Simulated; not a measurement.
Ta2C, DFT, LDA, PAW with the program's default frozen-core files, scalar-relativistic, run on 1 thread of Arm Neoverse V1 on a shared host.

The geometry is COD entry 8101059, unchecked; take it as a test cell. The listed cell was then made from it by scaling, straining or moving an atom.

Command: `dft run input.yaml --threads 1 --pin off --max-ram 4096MiB --backend cpu --events-out ev --progress --plain --runs-dir out`

```yaml
crystal:
  lattice:
    - [3.1264702139, 0.0, 0.0]
    - [-1.5632351069, 2.7076026294, 0.0]
    - [0.0, 0.0, 4.9791585706]
  atoms:
    - { symbol: Ta, position: [0.3333333333, 0.6666666667, 0.25201] }
    - { symbol: Ta, position: [0.6666666667, 0.3333333333, 0.74799] }
    - { symbol: C, position: [0.0, 0.0, 0.0] }
kpoints:
  mp_grid: { grid: [15, 15, 8] }
scf:
  occupations: { method: fermi_dirac, width: 0.03 }
hamiltonian:
  xc: lda
  pseudopotentials: { kind: paw }
output:
  forces: true
  stress: true
  eigenvalues: true
  efg: { contact_densities: true }
```

**Question.** How large is the problem that the program sets up?

**Answer.** 192 irreducible k-points, 833 plane waves at Γ, 19 bands.

**Question.** Estimate the wall time and the peak memory.

**Answer.** 9.2 s of wall time for 6 SCF iterations, with a peak of 0.44 GiB. Times on shared machines scatter by tens of per cent.

**Question.** And the same cell and mesh by all-electron PAW (datasets made for this crystal), asked for forces, stress, eigenvalues, efg, on the same hardware?

**Answer.** 120 s, peak memory 1.6 GiB.
